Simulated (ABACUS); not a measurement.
Crystal: CdSe (Cadmoselite).

```
Cd Se
1.0
     4.30000    0.00000    0.00000
    -2.15000    3.72391    0.00000
     0.00000    0.00000    7.02000
Cd Se
2 2
Direct
  0.66667 0.33333 0.50000
  0.33333 0.66667 0.00000
  0.66667 0.33333 0.88500
  0.33333 0.66667 0.38500
```

| Property | Result |
| --- | --- |
| Program | ABACUS 3.10.1 |
| Task | single point |
| Functional | PBE |
| Potentials or basis | PseudoDojo NC SR 0.4.1 PBE standard |
| Cutoff | 1401 eV |
| Density cutoff | 5606 eV |
| Basis | plane waves |
| k mesh | 7 × 7 × 4 |
| Occupations | fermi-dirac, width 0.05 eV |
| Spin | no spin polarisation |

On this cell: largest force 0.284 eV/Å; band gap on the k mesh 0.70 eV, direct.

The same run follows on a disturbed copy (atoms moved at random, drawn with an rms of 0.05 Å):

```
Cd Se
1.0
     4.30000    0.00000    0.00000
    -2.15000    3.72391    0.00000
     0.00000    0.00000    7.02000
Cd Se
2 2
Cartesian
  2.1567 1.2342 3.5110
  -0.0038 2.5320 0.0033
  2.1947 1.2194 6.1770
  -0.0167 2.4663 2.6964
```

**Question.** What does the disturbed cell give?

**Answer.** The energy moves by +3.3 meV/atom; largest force 0.522 eV/Å; band gap on the k mesh 0.67 eV, direct.

Forces in eV/Å, atoms in the order of the input:
```
Cd  -0.134 -0.064  0.171
Cd   0.206 -0.408  0.251
Se  -0.234  0.412 -0.100
Se   0.162  0.060 -0.322
```

Time and hardware: of two timed runs behind this (PBE single point; inputs of 4 atoms), the shorter took 69 s of wall time and the longer 4.5 min, on 4 MPI ranks of Intel Xeon Platinum 8488C (Sapphire Rapids). Launch command: `OMP_NUM_THREADS=1 mpirun -np 4 abacus > log`. The hosts were shared with other jobs.
